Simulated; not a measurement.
Does this entry for Ta2O5 lie near equilibrium?

The cell is an entry of the Crystallography Open Database (COD), taken as it stands.

Space group C2/c (No. 15); a = 12.7853, b = 4.8537, c = 5.5276 Å, β = 104.26°.

```csv
site,Wyckoff,site symmetry,x,y,z
Ta,8f,1,0.6395,0.7470,0.2623
O5,4e,2,0.5000,0.6020,0.2500
O7,8f,1,0.3890,0.0510,0.9900
O11,8f,1,0.7990,0.9310,0.3550
```

One atom of each set is listed; the run and its k-mesh use a cell of 14 atoms with edges of 6.84, 6.84, 5.53 Å.

Computed with an electronic-structure code: DFT, PBE, plane waves and PAW (field gradients read without the response of the frozen cores, which leaves them typically 4 to 6 % off), scalar-relativistic, 420 eV cutoff, Γ-centred 5×5×4 k-points, Fermi–Dirac smearing 0.02 eV.

**Question.** Do the atoms and the cell lie near the calculated equilibrium?

**Answer.** No. The largest force is 7.3 eV/Å, on atom 7 (O: 2 Ta at 1.67–2.10 Å, angle 157°), and the pressure is 23.8 GPa, with principal stresses up to 39 GPa in size. Such values can come from a cell under pressure, imprecise or misplaced coordinates, missing atoms or a wrong setting of the space group; the run alone doesn't tell which, and gradients calculated on this entry can't be taken for those of the compound at ambient conditions.

Timing: the run behind this (14 atoms in its input) took 8.1 s of wall time on one thread of AMD EPYC 9R45 (Zen 5), with a peak memory of 0.66 GiB. Launch command: `dft run input.yaml --threads 1 --pin off --max-ram 3072MiB --backend cpu --events-out ev --progress --plain --runs-dir out`. The host was shared, so the time is rough. The program was a development build.
